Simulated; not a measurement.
The system is CsI.

```
CELL_PARAMETERS angstrom
4.56670 0.00000 0.00000
0.00000 4.56670 0.00000
0.00000 0.00000 4.56670
ATOMIC_POSITIONS crystal
Cs 0.00000 0.00000 0.00000
I 0.50000 0.50000 0.50000
```

* Program: an electronic-structure code
* Task: relaxation of cell and atoms
* Functional: revPBE
* Potentials or basis: all-electron LAPW, scalar-relativistic
* Basis error allowed: 0.001 eV/atom
* k mesh: 6 × 6 × 6
* Occupations: fermi-dirac, width 0.05 eV
* Spin: no spin polarisation

At the start: volume 47.62 Å³/atom.

Question: How do energy, volume and symmetry change on relaxing?

Answer: Over 5 steps the energy falls by 39.9 meV/atom and the volume is 55.91 Å³/atom (+17.4 %); space group Pm-3m (No. 221, to 0.05 Å).

The path:
```tsv
step	energy change (eV)	largest force (eV/Å)	volume (Å³)
1	0.0000	0.0000	95.24
2	-0.0420	0.0000	100.02
3	-0.0775	0.0000	109.14
4	-0.0798	0.0000	111.82
5	-0.0798	0.0000	111.82
```

Final structure:
```yaml
crystal:
  lattice:
    - [4.81772, 0.00000, 0.00000]
    - [0.00000, 4.81772, 0.00000]
    - [0.00000, 0.00000, 4.81772]
  atoms:
    - { symbol: Cs, position: [0.00000, 0.00000, 0.00000] }
    - { symbol: I, position: [0.50000, 0.50000, 0.50000] }
```

Caveat: the volume moved by over 15 %; the volume moved by +17 % from the deposited cell, more than functionals usually miss.

The revPBE cell relaxation behind this (2 atoms in its input) took 35 s of wall time on one thread of Intel Xeon at 2.5 GHz (Skylake/Cascade Lake), with a peak memory of 0.29 GiB. Command: `dft run input.yaml --threads 1 --pin off --max-ram 3072MiB --backend cpu --events-out ev --progress --plain --runs-dir out`. The host was shared, so the time is rough. The program was a development build.
